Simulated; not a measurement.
**HfTc: pressure against volume**

The task here is to estimate one member of a computed series from the others.

Program: an electronic-structure code. Level of theory: DFT LDA, scalar-relativistic. These are calculated values, not measurements.

**The structure to begin with**

It takes space group Pm-3m (No. 221, cubic). The conventional cell has a = 3.247 Å, b = 3.247 Å, c = 3.247 Å, α = 90.00°, β = 90.00°, γ = 90.00°. Around Hf (site symmetry m-3m) lie 8 Tc at 2.81 Å. Tc (site symmetry m-3m) has 8 Hf at 2.81 Å as nearest neighbours.

Coordinates:

```cif
data_structure
_symmetry_space_group_name_H-M 'Pm-3m'
_symmetry_Int_Tables_number 221
_cell_length_a 3.2474
_cell_length_b 3.2474
_cell_length_c 3.2474
_cell_angle_alpha 90.000
_cell_angle_beta 90.000
_cell_angle_gamma 90.000
_cell_volume 34.24
loop_
_atom_site_label
_atom_site_type_symbol
_atom_site_symmetry_multiplicity
_atom_site_Wyckoff_symbol
_atom_site_fract_x
_atom_site_fract_y
_atom_site_fract_z
_atom_site_occupancy
Hf1 Hf 1 a 0.00000 0.00000 0.00000 1
Tc1 Tc 1 b 0.50000 0.50000 0.50000 1
```

The file gives the conventional cell by its symmetry; the runs use the cell typed in the input.

The cell is one relaxed in the Materials Project, used as it stands.

Atoms are numbered in the order of the input: Hf1, Tc2.

The first run:

input.yaml

```yaml
crystal:
  lattice:
    - [3.2034779467, 0.0, 0.0]
    - [0.0, 3.2034779467, 0.0]
    - [0.0, 0.0, 3.2034779467]
  atoms:
    - { symbol: Hf, position: [0.0, 0.0, 0.0] }
    - { symbol: Tc, position: [0.5, 0.5, 0.5] }
kpoints:
  mp_grid: { grid: [11, 11, 11] }
scf:
  occupations: { method: fermi_dirac, width: 0.03 }
hamiltonian:
  xc: lda
  pseudopotentials: { kind: all_electron, lapw: { basis_error: 0.001 } }
output:
  forces: true
  stress: true
  eigenvalues: true
```

Run with:

```
$ dft run input.yaml --threads 1 --pin off --max-ram 2048MiB --backend cpu --events-out ev --progress --plain --runs-dir out
```

Steps of the session up to this table: Volume × 0.96, LAPW; Volume × 0.96, crystal datasets; Volume × 0.98, LAPW; Volume × 1.02, LAPW; Volume × 1.04, LAPW; Volume × 1.04, crystal datasets.

One table of the session follows, with a row left open; its other results are not shown here.

It belongs to the step «The equation of state». 

```
          method  volume (Å³/atom)  pressure (GPa)
            LAPW            16.437           -0.82
            LAPW            16.780               ?
            LAPW            17.122           -8.73
            LAPW            17.465          -12.06
            LAPW            17.807          -15.05
crystal datasets            16.437           -0.82
crystal datasets            17.122           -8.73
crystal datasets            17.807          -15.05
```

Estimate the missing values for LAPW, 16.780.

The run gave: pressure (GPa): -4.99. In the column «pressure (GPa)» it lies between crystal datasets, 17.122 (-8.73) and LAPW, 16.437 (-0.82).

Limits of these values: Warnings in the runs' records: gradients without spin orbit, crystal datasets made.

Timing: 8 timed runs behind this (inputs of 2 atoms) needed 28 to 56 s of wall time each (median 35 s), on one thread (processor not recorded). The program was a development build.
